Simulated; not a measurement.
## Nb3AlC2: stable or not

It was relaxed at this level from a Materials Project cell.

Theory: DFT PBE, scalar-relativistic, plane waves, PAW. Plane waves to 420 eV, a 12×12×2 mesh through Γ for the 12-atom cell and 0.10 eV Gaussian smearing; no spin polarisation.

```
CELL_PARAMETERS angstrom
3.12387 0.00000 0.00000
-1.56194 2.70535 0.00000
0.00000 0.00000 19.20581
ATOMIC_POSITIONS crystal
Al 0.00000 0.00000 0.75000
Al 0.00000 0.00000 0.25000
Nb 0.66667 0.33333 0.36702
Nb 0.33333 0.66667 0.86702
Nb 0.33333 0.66667 0.63298
Nb 0.66667 0.33333 0.13298
Nb 0.00000 0.00000 0.50000
Nb 0.00000 0.00000 0.00000
C 0.33333 0.66667 0.43098
C 0.66667 0.33333 0.93098
C 0.33333 0.66667 0.06902
C 0.66667 0.33333 0.56902
```

The zero of energy is the elements' standard structures at the same level; no fitted shifts are applied.

Question: These tests were run: energy against the elements; random kick, then relaxation without symmetry; phonons at Γ. What do they show?

Answer:

```json
{"test": "energy against the elements", "result": "−0.57 eV/atom"}
{"test": "random kick, then relaxation without symmetry", "result": "returns"}
{"test": "phonons at Γ", "result": "lowest optical mode 63 cm⁻¹"}
```

It fails none of these tests. Competing phases weren't compared here. Phonons away from Γ weren't computed.

The reference form of C is held partly by dispersion forces, which this level lacks. The kick test ran on a coarse mesh. The run for the phonons used a 12×12×2 k mesh and Fermi–Dirac smearing of 0.15 eV.

Wall time of the runs, where recorded: PBE single point (2 runs, 12 atoms), 7.9 to 31 s each; PBE cell relaxation (2 runs, 12 atoms), 55 s to 3.6 min each; PBE phonon run, 39 min. They ran on one thread of Intel Xeon at 2.7 GHz. The times give a sense of scale, and aren't a controlled comparison. The hosts were shared with other jobs. The program was a development build.
